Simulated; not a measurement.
Crystal: Zn.

```
Zn
1.0
     2.67000    0.00000    0.00000
    -1.33500    2.31229    0.00000
     0.00000    0.00000    4.96600
Zn
2
Direct
  0.66667 0.33333 0.75000
  0.33333 0.66667 0.25000
```

Base run:

```yaml
Program: an electronic-structure code
Functional: r2SCAN
Potentials_or_basis: all-electron LAPW, scalar-relativistic
Cutoff: 264 eV
Density_cutoff: 1055 eV
Basis_error_allowed: 0.001 eV/atom
k_mesh: 11 × 11 × 6
Occupations: fermi-dirac, width 0.05 eV
Spin: no spin polarisation
```

Its results: pressure -4.7 GPa.

**Question.** The run is repeated on the same cell with these changes: functional from r2SCAN to LDA. What comes out?

**Answer.** Pressure -9.1 GPa.

Not every run made on this cell is shown here.

Cost: of two timed runs behind this (inputs of 2 atoms), the shorter took 18 s of wall time and the longer 21 s, on one thread of Arm Neoverse V2. The hosts were shared, and the program was a development build.
